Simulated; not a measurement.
LiNbO₃: field gradients at two levels of theory

Cell: a structure deposited in the COD, its atoms then relaxed with PBE in this cell.

Space group R-3c:H (No. 167); a = 5.1378, c = 13.4987 Å, γ = 120.00°.

```csv
site,Wyckoff,site symmetry,x,y,z
Li,6a,32,0.0000,0.0000,0.2500
Nb,6b,-3.,0.0000,0.0000,0.0000
O,18e,.2,0.0382,0.3333,0.0833
```

One atom of each set is listed; the run and its k-mesh use a cell of 10 atoms with edges of 5.39, 5.39, 5.39 Å.

First run. Computed with an electronic-structure code: DFT, PBE, plane waves and PAW, scalar-relativistic, 420 eV cutoff, Γ-centred 7×7×7 k-points, Fermi–Dirac smearing 0.02 eV.

```csv
site,V_zz (10²¹ V/m²),η
Li,0.27,0.00
Nb,0.22,0.00
O,0.78,0.65
```

Second run. The same atoms and settings, except that the functional is PBEsol.

(1) Given the first result, estimate the second.

Results:

(1) 

```csv
site,V_zz,η,change of V_zz
Li,0.26,0.00,-0.01
Nb,0.21,0.00,-0.01
O,0.62,0.98,-0.16
```

The largest change of V_zz is on O, from 0.78 to 0.62. In per cent, |V_zz| changes by -21 on O (all sites that start above 0.5). Where |V_zz| stays above 0.1, η moves most on O, from 0.65 to 0.98.

This high-symmetry form of LiNbO3 is unstable when cold, to polar shifts of Li and Nb. The symmetry of the cell holds that distortion back, wholly or in part, and it would change the field gradients, the more the larger the distortion. Without spin–orbit coupling (the program notes it for Nb) the gradients can shift by some per cent, and by up to a factor of two, as the program warns.
For the first run: At this cell the PBE pressure is 9 GPa, so with PBE the cell would grow if it were relaxed. With these PAW files V_zz is typically within 2 to 3 % of all-electron values, but misses above 10 % occur on Li.

Of two timed runs behind this (inputs of 10 atoms), the shorter needed 4.7 s of wall time and the longer 8.9 s, on 4 threads of Arm Neoverse V1. Launch command: `dft run input.yaml --threads 4 --pin off --max-ram 8192MiB --backend cpu --events-out ev --progress --plain --runs-dir out`. The hosts were shared with other jobs. The program was a development build.
